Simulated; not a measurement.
## HfN: the effect of functional

HfN:

```
CELL_PARAMETERS angstrom
0.00000 2.22551 2.22551
2.22551 0.00000 2.22551
2.22551 2.22551 0.00000
ATOMIC_POSITIONS crystal
Hf 0.00000 0.00000 0.00000
N 0.50000 0.50000 0.50000
```

The cell isn't the ideal one: volume scaled by 0.96.

Alike in all runs:

* Program: an electronic-structure code
* Task: single point
* Potentials or basis: all-electron LAPW, scalar-relativistic
* Cutoff: 354 eV (chosen from the basis error)
* Basis error allowed: 0.001 eV/atom
* k mesh: 10 × 10 × 10
* Occupations: fermi-dirac, width 0.05 eV
* Spin: no spin polarisation

```tsv
functional	pressure (GPa)
LDA	?
PBEsol	10.4
r2SCAN	15.6
```

Q: What does the run with functional LDA give?

A: Pressure 3.7 GPa.

Cost: 3 timed runs behind this (inputs of 2 atoms) needed 11 to 20 s of wall time each, on one thread of AMD EPYC 7R13 (Zen 3). The hosts were shared, and the program was a development build.
